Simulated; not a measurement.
System: Nb₃Pb (parent space group No. 223, strained and rattled), 8 atoms in the cell.

```xyz
8
Lattice="5.3734 0.0330 -0.0362 0.0330 5.2948 -0.0924 -0.0362 -0.0924 5.2194" Properties=species:S:1:pos:R:3 pbc="T T T"
Nb    2.4099    4.2393    5.0588
Nb    3.9251    3.0231    2.4615
Nb    5.1587    4.2350    4.9937
Nb    3.7611    0.2267    2.5305
Nb    1.0972    1.7176    1.2408
Nb    1.0413    1.5983    3.8757
Pb    1.1192    4.1986    2.5319
Pb    3.7249    1.5305    5.0628
```

Computed with a development build, PBE, plane waves, PAW datasets (generated soft set 1).

Cutoff 420 eV; k-mesh 2×2×2 Γ-centred; Fermi–Dirac smearing of 0.15 eV; no spin polarisation; no spin–orbit coupling.

The self-consistency threshold on the density residual (dr2_threshold) took the values 1e-3, 1e-4, 1e-5, 1e-6, 1e-8, 1e-10 eV.

(1) How loose may it be if the forces are to lie within 1 meV/Å (rms) of the tightest run?

Answers

(1) Even the loosest value tried, 1e-3 eV, does; the program's other convergence tests apply too.

```csv
threshold (eV),SCF iterations,E − E(tightest) (meV/atom),rms force change (meV/Å)
1e-3,7,0.000,0.40
1e-4,7,0.000,0.34
1e-5,7,0.000,0.33
1e-6,8,0.000,0.11
1e-8,9,0.000,0.07
1e-10,11,0.000,0.00
```

The k-mesh is coarse, so these values belong to this mesh and can lie far from the converged ones. Spin–orbit coupling is left out, which matters for 6p elements such as Tl, Pb and Bi.
